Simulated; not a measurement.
## YbAs: convergence with smearing width

Crystal: YbAs.

```xyz
2
Lattice="0.0000 2.8490 2.8490 2.8490 0.0000 2.8490 2.8490 2.8490 0.0000" Properties=species:S:1:pos:R:3 pbc="T T T"
Yb    0.0000    0.0000    0.0000
As    2.8490    2.8490    2.8490
```

- Program: an electronic-structure code
- Task: convergence study
- Functional: PBE
- Potentials or basis: built-in PAW
- Cutoff: 420 eV (not typed: the program's choice for these potentials)
- k mesh: 7 × 7 × 7
- Occupations: gaussian, width 0.3 eV
- Spin: collinear spin, ferromagnetic start
- Starting moments: [1.0, 0.0] μB
- Hubbard terms: Yb f U = 8 eV

These are the settings of the first run; the series varies smearing width, with any setting tied to it.

Hardware: 2 threads of Arm Neoverse V1, with other jobs on the host.

The values tried are 0.3 eV, 0.2 eV, 0.15 eV, 0.1 eV, 0.05 eV, 0.025 eV, 0.01 eV, 0.005 eV, loosest first. From which on does the pressure stay within 0.1 GPa of the tightest run that finished?

From 0.2 eV on.

```tsv
smearing width	energy less the tightest run, at zero smearing (meV/atom)	pressure (GPa)	SCF cycles	CPU time (s)	peak memory (GiB)
0.3 eV	4.32	7.53	29	75	0.38
0.2 eV	1.62	7.39	26	77	0.38
0.15 eV	0.71	7.35	29	87	0.38
0.1 eV	0.25	7.32	27	81	0.38
0.05 eV	-0.05	7.30	27	88	0.37
0.025 eV	-0.02	7.30	27	91	0.38
0.01 eV	-0.01	7.30	31	100	0.38
0.005 eV	0.00	7.30	28	100	0.38
```

Against the tightest run, the energy stays within 1 meV/atom from 0.15 eV on. Narrower smearing needs a denser k mesh, so at a fixed mesh the narrowest width isn't the most accurate. The tightest run that finished is the yardstick and may itself not be fully converged.

Caveat, for the tightest run too: the magnetic or orbital state may not be the lowest. The state reached can hang on the start; a lower one may exist.
